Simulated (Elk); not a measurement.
Along the shortest MgSe bond

```
Mg Se
1.0
     0.00000    2.96893    2.96893
     2.96893    0.00000    2.96893
     2.96893    2.96893    0.00000
Mg Se
1 1
Direct
  0.00000 0.00000 0.00000
  0.75000 0.75000 0.75000
```

Atom numbers follow the list: Mg1, Se2.

Structure from Materials Project entry mp-13031 (possibly hypothetical), not relaxed further.

The calculation used DFT, PBE, all-electron APW+lo, Dirac cores, scalar-relativistic bands (Elk 11.2.3 with local patches).

Numerical set-up: a Γ-centred 7×7×7 k mesh, Fermi–Dirac smearing of 0.0136 eV, R·Kmax = 8 on the mean sphere radius, lmax = 10, no spin polarisation; local orbitals for empty d or f shells were added to the species files; no run of a second program bears this one out, and levels, gaps and moments can depend on Elk's basis and start.

The line runs from the nucleus of Mg1 to its nearest neighbour, Se2 or a periodic image of it, 2.571 Å away.

Sphere radii: Mg 2.14, Se 2.33 bohr.

The ELF can kink where the line crosses a sphere's surface.

Question: Where is the density lowest on the line, and how low?

Answer: 0.22 e/Å³, about 0.96 Å from Mg1, where the ELF is 0.09.

The profile (rows next to the minimum left out):

```json
{"x (Å)": "0.087", "density (e/Å³)": "185", "ELF": "0.51"}
{"x (Å)": "0.218", "density (e/Å³)": "33.1", "ELF": "0.71"}
{"x (Å)": "0.349", "density (e/Å³)": "11.9", "ELF": "0.86"}
{"x (Å)": "0.479", "density (e/Å³)": "3.66", "ELF": "0.79"}
{"x (Å)": "0.610", "density (e/Å³)": "1.13", "ELF": "0.44"}
{"x (Å)": "1.395", "density (e/Å³)": "0.437", "ELF": "0.87"}
{"x (Å)": "1.525", "density (e/Å³)": "0.584", "ELF": "0.83"}
{"x (Å)": "1.656", "density (e/Å³)": "0.79", "ELF": "0.72"}
{"x (Å)": "1.787", "density (e/Å³)": "1.1", "ELF": "0.43"}
{"x (Å)": "1.917", "density (e/Å³)": "1.77", "ELF": "0.20"}
{"x (Å)": "2.048", "density (e/Å³)": "4.48", "ELF": "0.27"}
{"x (Å)": "2.179", "density (e/Å³)": "18.2", "ELF": "0.65"}
{"x (Å)": "2.310", "density (e/Å³)": "72.2", "ELF": "0.76"}
{"x (Å)": "2.440", "density (e/Å³)": "259", "ELF": "0.32"}
```

Run time: the Elk run behind this (2 atoms in its input) took 31 s of wall time on one thread of Intel Xeon Platinum 8488C (Sapphire Rapids). Command: `OMP_NUM_THREADS=1 elk`. The host was shared with other jobs.
